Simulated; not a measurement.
A run of the program is set up as follows.

Contents of input.yaml:

```yaml
crystal:
  lattice:
    - [0.0, 2.2535006075, 2.2535006075]
    - [2.2535006075, 0.0, 2.2535006075]
    - [2.2535006075, 2.2535006075, 0.0]
  atoms:
    - { symbol: Ga, position: [0.0, 0.0, 0.0] }
    - { symbol: "N", position: [0.25, 0.25, 0.25] }
kpoints:
  mp_grid: { grid: [10, 10, 10] }
  band_path:
    path:
      - [0.0, 0.0, 0.0]
      - [0.5, 0.0, 0.5]
      - [0.5, 0.25, 0.75]
      - [0.375, 0.375, 0.75]
      - [0.0, 0.0, 0.0]
      - [0.5, 0.5, 0.5]
      - [0.625, 0.25, 0.625]
      - [0.5, 0.25, 0.75]
    npoints: 10
scf:
  occupations: { method: fermi_dirac, width: 0.05 }
hamiltonian:
  xc: r2scan
  pseudopotentials: { kind: all_electron, lapw: { basis_error: 0.001 } }
output:
  forces: true
  stress: true
  eigenvalues: true
```

Potentials or basis: all-electron LAPW, scalar-relativistic.

The run is started by

```bash
$ dft run input.yaml --threads 1 --pin off --max-ram 3072MiB --backend cpu --events-out ev --progress --plain --runs-dir out
```

**Question.** Estimate the band gap on the k mesh.

**Answer.** 2.15 eV, direct.

**Question.** Predict the band gap along the path.

**Answer.** 2.15 eV, direct.

**Question.** Estimate the pressure.

**Answer.** -1.1 GPa.

Levels at the corners of the path, in eV from the valence-band top:
| point | band 10 | band 11 | band 12 | band 13 | band 14 | band 15 | band 16 | band 17 | band 18 |
| --- | --- | --- | --- | --- | --- | --- | --- | --- | --- |
| Γ | -13.55 | -13.55 | 0.00 | 0.00 | 0.00 | 2.15 | 11.02 | 11.02 | 11.02 |
| X | -13.47 | -12.01 | -6.21 | -2.78 | -2.78 | 3.77 | 7.27 | 12.59 | 14.96 |
| W | -13.53 | -11.73 | -5.75 | -3.79 | -3.69 | 6.73 | 9.14 | 10.97 | 11.86 |
| K | -13.51 | -11.85 | -5.93 | -4.34 | -2.23 | 5.47 | 8.56 | 11.89 | 13.69 |
| Γ | -13.55 | -13.55 | 0.00 | 0.00 | 0.00 | 2.15 | 11.02 | 11.02 | 11.02 |
| L | -13.50 | -12.40 | -7.14 | -1.00 | -1.00 | 5.19 | 9.45 | 11.00 | 11.00 |
| U | -13.51 | -11.85 | -5.93 | -4.34 | -2.23 | 5.47 | 8.56 | 11.89 | 13.69 |
| W | -13.53 | -11.73 | -5.75 | -3.79 | -3.69 | 6.73 | 9.14 | 10.97 | 11.86 |

**Measured values to compare with.**

From a printed reference work, textbook, for a bulk crystal of GaN at 0 K: band gap 3.299 eV (direct).

A measured gap of GaN is 3.299 eV (direct; 0 K; a printed reference work, textbook); the calculated 2.15 eV misses it by -1.15 eV. Spin-orbit coupling on Ga is left out. The value is that of r2SCAN, without temperature or zero-point motion. The cell is a database's relaxed one, not the measured one, which moves gaps too.

A run of the r2SCAN band structure behind this (2 atoms in its input) took 55 s of wall time on one thread of Intel Xeon at 2.5 GHz (Skylake/Cascade Lake), with a peak memory of 0.37 GiB. The host was shared, and the program was a development build.
